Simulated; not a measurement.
# SnH₁₀Cl₄O₅ — O-17 NMR of the central transition

Cell: a Materials Project structure (computed, not necessarily an observed phase), atoms as given.

```cif
data_SnH10Cl4O5
_symmetry_space_group_name_H-M 'C2/c'
_symmetry_Int_Tables_number 15
_cell_length_a 12.4912
_cell_length_b 10.0952
_cell_length_c 8.7759
_cell_angle_alpha 90.000
_cell_angle_beta 103.349
_cell_angle_gamma 90.000
loop_
_atom_site_label
_atom_site_type_symbol
_atom_site_symmetry_multiplicity
_atom_site_Wyckoff_symbol
_atom_site_fract_x
_atom_site_fract_y
_atom_site_fract_z
Sn Sn 4 e 0.5000 0.7546 0.2500
H3 H 8 f 0.7185 0.1358 0.2394
H5 H 8 f 0.5967 0.1856 0.2214
H6 H 8 f 0.6149 0.9884 0.3296
H7 H 8 f 0.6123 0.9135 0.5020
H10 H 8 f 0.5247 0.3670 0.3401
Cl23 Cl 8 f 0.8880 0.0992 0.0706
Cl25 Cl 8 f 0.6389 0.7724 0.0981
O31 O 8 f 0.6416 0.1074 0.2034
O33 O 8 f 0.5797 0.9204 0.3864
O34 O 4 e 0.5000 0.3081 0.2500
```

One atom of each set is listed; the run and its k-mesh use a cell of 40 atoms with edges of 8.03, 8.03, 8.78 Å.

Method: Kohn–Sham DFT, PBEsol, plane waves and PAW, scalar-relativistic, 420 eV cutoff, Γ-centred 3×3×3 k-points, Fermi–Dirac smearing 0.02 eV.

O-17 has I = 5/2 and Q = -25.58 mb (Pyykkö 2018); at 9.4 T its Larmor frequency is ν₀ = 54.3 MHz. Only the quadrupole interaction is simulated: positions count from each site's isotropic chemical shift, and shift anisotropy, dipolar and J coupling are left out.

**Question.** Simulate the second-order pattern (static powder, Gaussian broadening 3 kHz) of site O34 (2 H at 0.98 Å, angle 105°; also 2 H at 1.79 Å).

**Answer.** The calculation gives C_Q = 8.53 MHz and η = 0.75, so ν_Q = 1.28 MHz and the centre of gravity lies at -176 ppm (-9.56 kHz).

```csv
offset (kHz),height
-50.87,0
-47.46,13
-44.06,33
-40.65,36
-37.24,38
-33.83,40
-30.42,42
-27.02,45
-23.61,48
-20.20,52
-16.79,58
-13.39,66
-9.98,80
-6.57,100
-3.16,88
0.25,86
3.65,93
7.06,88
10.47,46
13.88,37
17.28,33
20.69,30
24.10,11
27.51,0
```

At O34 V_zz stands upright on the plane of its two bonds (within 1°).

The largest force is 0.3 eV/Å, so the atoms aren't at the calculated equilibrium and relaxing them would move these values. Without spin–orbit coupling (the program notes it for Sn) the gradients can shift by some per cent, and by up to a factor of two, as the program warns.

Hardware: 1 thread of Arm Neoverse V1 (aarch64; 8 cores open to the job, memory cap 2.5 GiB, no GPU), a shared host with a load of 0.8 a core. Wall time 1.8 min, CPU time 1.8 min, peak memory 1 GiB.
